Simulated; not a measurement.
Input and command of a calculation (plane waves; scalar-relativistic PAW potentials unless the input names others):

```yaml
crystal:
  lattice:
    - [2.70465, -2.70465, 0.0]
    - [2.70465, 0.0, -2.70465]
    - [6.220695, 4.597905, 5.4093]
  atoms:
    - { symbol: Zn, position: [0.6291566667, 0.6666666667, 0.1250333333] }
    - { symbol: Zn, position: [-0.23751, 0.0, 0.7917] }
    - { symbol: Zn, position: [0.1958233333, 0.3333333333, 0.4583666667] }
    - { symbol: S, position: [0.4041566667, 0.6666666667, 0.8750333333] }
    - { symbol: S, position: [0.83749, 1.0, 0.5417] }
    - { symbol: S, position: [0.2708233333, 0.3333333333, 0.2083666667] }
basis:
  ecutwfc: 420
kpoints:
  mp_grid: { grid: [8, 8, 3] }
hamiltonian:
  xc: lda
scf:
  occupations: { method: gaussian, width: 0.05 }
  convergence: { dr2_threshold: 1.0e-14 }
  max_iter: 50
output:
  forces: true
  eigenvalues: true
  stress: true
```

```bash
dft run input.yaml --threads 2 --pin off --max-ram 5120MiB --backend cpu --events-out ev --progress --plain --runs-dir out
```

Abridged log:
```
Pseudopotentials: kind: paw
Pseudopotential: Zn, paw, valence charge 12, recommended cutoff 420 eV (normal)
Pseudopotential: S, paw, valence charge 6, recommended cutoff 420 eV (normal)
Functional definition: SPW92
Crystal: 6 atoms, lattice volume = 118.709 Å³
Basis set: ecut = 420 eV, 2329 PW (Γ)
Bands: 33, of which v1, the nominal top of the filled ones, is band 27 counted from 1 (26 counted from 0)
Symmetry: 1 space group operations
Space group: P1 (ITA 1), of the structure as read, at distance tolerance 4.9e-5 Å
k-points: 98 of 192 (time reversal used)
Initial density: superposition of atomic densities (neutral atoms: chi_scale 0, normalization atom), corrected by the library's trained network
Initial wavefunctions: pseudopotential atomic-orbital guess
Functional: x = slater, c = lda
SCF iter   1: F=—  HF=-12351.766485 eV  |F-HF|=—  |Δ(HF+E_count)|=         —  Δρ=7.20e-3  dr2=6.40e-2  ethr=1.77e-3  ⟨swp⟩=6.4  Hψ=13892  notcnv=0  defer=1
SCF iter   2: F=—  HF=-12351.751287 eV  |F-HF|=—  |Δ(HF+E_count)|=   1.52e-2  Δρ=3.32e-3  dr2=1.57e-2  ethr=1.19e-4  ⟨swp⟩=2.3  Hψ=6604  notcnv=0  defer=16
SCF iter   3: F=—  HF=-12351.747877 eV  |F-HF|=—  |Δ(HF+E_count)|=   3.41e-3  Δρ=2.07e-3  dr2=2.75e-3  ethr=2.91e-5  ⟨swp⟩=2.0  Hψ=5687  notcnv=0  defer=3
automatic band count: iteration 3 solves 32 bands in place of 33: the levels show a gap, and the empty bands left out lie too high to hold charge; the band table lists the bands solved (type scf.n_extra_bands for more)
SCF iter   4: F=—  HF=-12351.746431 eV  |F-HF|=—  |Δ(HF+E_count)|=   1.45e-3  Δρ=4.85e-4  dr2=2.34e-4  ethr=5.09e-6  ⟨swp⟩=2.0  Hψ=5327  notcnv=0  defer=3
SCF iter   5: F=—  HF=-12351.746407 eV  |F-HF|=—  |Δ(HF+E_count)|=   2.40e-5  Δρ=9.57e-5  dr2=1.89e-5  ethr=4.33e-7  ⟨swp⟩=2.9  Hψ=5776  notcnv=0  defer=3
SCF iter   6: F=—  HF=-12351.746410 eV  |F-HF|=—  |Δ(HF+E_count)|=   2.62e-6  Δρ=6.36e-5  dr2=3.80e-6  ethr=3.50e-8  ⟨swp⟩=2.0  Hψ=5504  notcnv=0  defer=3
SCF iter   7: F=—  HF=-12351.746408 eV  |F-HF|=—  |Δ(HF+E_count)|=   1.53e-6  Δρ=4.16e-5  dr2=1.32e-6  ethr=7.03e-9  ⟨swp⟩=2.0  Hψ=5434  notcnv=0  defer=3
SCF iter   8: F=—  HF=-12351.746408 eV  |F-HF|=—  |Δ(HF+E_count)|=   5.77e-7  Δρ=8.49e-6  dr2=8.41e-8  ethr=2.45e-9  ⟨swp⟩=2.0  Hψ=4939  notcnv=0  defer=3
   ...
SCF iter  10: F=—  HF=-12351.746408 eV  |F-HF|=—  |Δ(HF+E_count)|=  2.82e-10  Δρ=3.78e-7  dr2=3.23e-10  ethr=9.36e-12  ⟨swp⟩=3.0  Hψ=5736  notcnv=0  defer=3
SCF iter  11: F=—  HF=-12351.746408 eV  |F-HF|=—  |Δ(HF+E_count)|=  1.09e-11  Δρ=2.21e-7  dr2=6.26e-11  ethr=5.97e-13 (applied; sched 1.00e-12)  ⟨swp⟩=2.0  Hψ=5177  notcnv=0  defer=53
SCF iter  12: F=—  HF=-12351.746408 eV  |F-HF|=—  |Δ(HF+E_count)|=  2.00e-11  Δρ=2.84e-7  dr2=5.62e-11  ethr=1.16e-13 (applied; sched 1.00e-12)  ⟨swp⟩=2.0  Hψ=5517  notcnv=0  defer=53
SCF iter  13: F=—  HF=-12351.746408 eV  |F-HF|=—  |Δ(HF+E_count)|=  3.64e-11  Δρ=2.75e-8  dr2=1.26e-12  ethr=1.04e-13 (applied; sched 1.00e-12)  ⟨swp⟩=2.0  Hψ=5362  notcnv=0  defer=53
SCF iter  14: F=—  HF=-12351.746408 eV  |F-HF|=—  |Δ(HF+E_count)|=    0.00e0  Δρ=9.43e-9  dr2=1.92e-13  ethr=2.33e-15 (applied; sched 1.00e-12)  ⟨swp⟩=2.5  Hψ=6059  notcnv=0  defer=53
SCF iter  15: F=—  HF=-12351.746408 eV  |F-HF|=—  |Δ(HF+E_count)|=  3.64e-12  Δρ=5.88e-9  dr2=4.21e-14  ethr=3.56e-16 (applied; sched 1.00e-12)  ⟨swp⟩=2.0  Hψ=5247  notcnv=0  defer=53
SCF iter  16: F=—  HF=-12351.746408 eV  |F-HF|=—  |Δ(HF+E_count)|=  1.82e-12  Δρ=7.17e-9  dr2=3.25e-14  ethr=1.00e-12  ⟨swp⟩=6.5  Hψ=11642  notcnv=0
SCF iter  17: F=-12351.746408 eV  HF=-12351.746408 eV  |F-HF|=3.64e-12  |Δ(HF+E_count)|=  1.82e-12  Δρ=1.94e-9  dr2=3.01e-15  ethr=1.00e-12  ⟨swp⟩=2.1  Hψ=10849  notcnv=0
SCF 1 converged in 17 iterations: F = -12351.746408 eV  dr2 = 3.01e-15
SCF converged after 17 iterations
Free energy (F): -12351.746408 eV
Harris-Foulkes:  -12351.746408 eV  (|F-HF|=3.64e-12)
Internal energy: -12351.746408 eV  (E = F + TS)
E sigma→0 (E₀):  -12351.746408 eV
Fermi energy:    6.383929 eV
--- Forces (eV/Å), atoms counted from 1 ---
  atom   1  Zn    -0.36389653     0.24098505    -0.10908867
  atom   2  Zn    -0.03704768     0.10190187    -0.09398164
  atom   3  Zn     0.03855958     0.09827748     0.10143860
  atom   4  S      0.66720670    -0.35738079     0.13121427
  atom   5  S     -0.05897191    -0.11418042    -0.07165356
  atom   6  S     -0.24584990     0.03039839     0.04207384
--- Stress (GPa, compression-positive) ---
       -7.818586       0.488859      -1.159351
        0.488859      -3.973754       1.727258
       -1.159351       1.727258      -4.110781
  P = ⅓ Tr σ = -5.3010 GPa (-53.010 kbar)
```

One setting here is needlessly strict: a threshold far tighter than needed (scf.convergence.dr2_threshold: not typed → 1e-14). It leaves the result as it was and can only cost iterations: the run converged in 17 SCF iterations (reference: 8) with an energy at zero smearing within 0.01 meV/atom of the reference's, pressure -5.30 GPa, largest force 0.768 eV/Å, gap on the mesh 1.38 eV. A reference run from the same start on usual settings converged with pressure -5.30 GPa, largest force 0.768 eV/Å, gap on the mesh 1.38 eV.

It took 11 s on 2 threads of AMD EPYC 9R45 96-Core Processor (Zen 5), on a shared host, peak memory 0.57 GiB.